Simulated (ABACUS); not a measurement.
The system is Mn3SnN.

```xyz
5
Lattice="4.0600 0.0000 0.0000 0.0000 4.0600 0.0000 0.0000 0.0000 4.0600" Properties=species:S:1:pos:R:3 pbc="T T T"
Sn    0.0000    0.0000    0.0000
Mn    2.0300    2.0300    0.0000
Mn    2.0300    0.0000    2.0300
Mn    0.0000    2.0300    2.0300
N     2.0300    2.0300    2.0300
```

| Item | Value |
| --- | --- |
| Program | ABACUS 3.10.1 |
| Task | single point |
| Functional | PBE |
| Potentials or basis | PseudoDojo NC SR 0.4.1 PBE standard |
| Cutoff | 1320 eV |
| Density cutoff | 5279 eV |
| Basis | plane waves |
| k mesh | 7 × 7 × 7 |
| Occupations | fermi-dirac, width 0.05 eV |
| Spin | collinear spin, ferromagnetic start |
| Starting moments | [0.0, 4.0, 4.0, 4.0, 0.0] μB |

On this cell: pressure -1.3 GPa; largest force zero by symmetry; net moment 9.10 μB per cell; band gap on the k mesh none (metal or under the smearing width).

The same run follows on a disturbed copy (atoms moved at random, drawn with an rms of 0.05 Å):

```
Sn Mn N
1.0
     4.06000    0.00000    0.00000
     0.00000    4.06000    0.00000
     0.00000    0.00000    4.06000
Sn Mn N
1 3 1
Direct
  0.98733 0.00562 0.00194
  0.50356 0.49969 0.99811
  0.50658 0.99285 0.48525
  0.98414 0.50507 0.49620
  0.49204 0.50418 0.49891
```

What changes?

The energy (extrapolated to zero smearing) moves by +10.9 meV/atom; pressure -1.1 GPa; largest force 0.690 eV/Å; net moment 9.04 μB per cell; band gap on the k mesh none (metal or under the smearing width).

Forces on the atoms (eV/Å):
```
Sn   0.387 -0.072 -0.247
Mn  -0.299  0.002 -0.094
Mn  -0.355  0.530  0.264
Mn   0.604 -0.094  0.063
N   -0.337 -0.366  0.014
```

Stress tensor (GPa, compression positive):
```
-1.27  0.12 -0.33
 0.12 -0.92 -0.13
-0.33 -0.13 -1.09
```

Caveats: only a ferromagnetic start was run, and an antiferromagnetic order may lie lower in energy.

Cost: of two timed runs behind this (PBE single point; inputs of 5 atoms), the shorter needed 76 s of wall time and the longer 13 min, on 4 MPI ranks of AMD EPYC 7R43 (Zen 3). Launch command: `OMP_NUM_THREADS=1 mpirun -np 4 abacus > log`. The hosts were shared, so the times are rough.
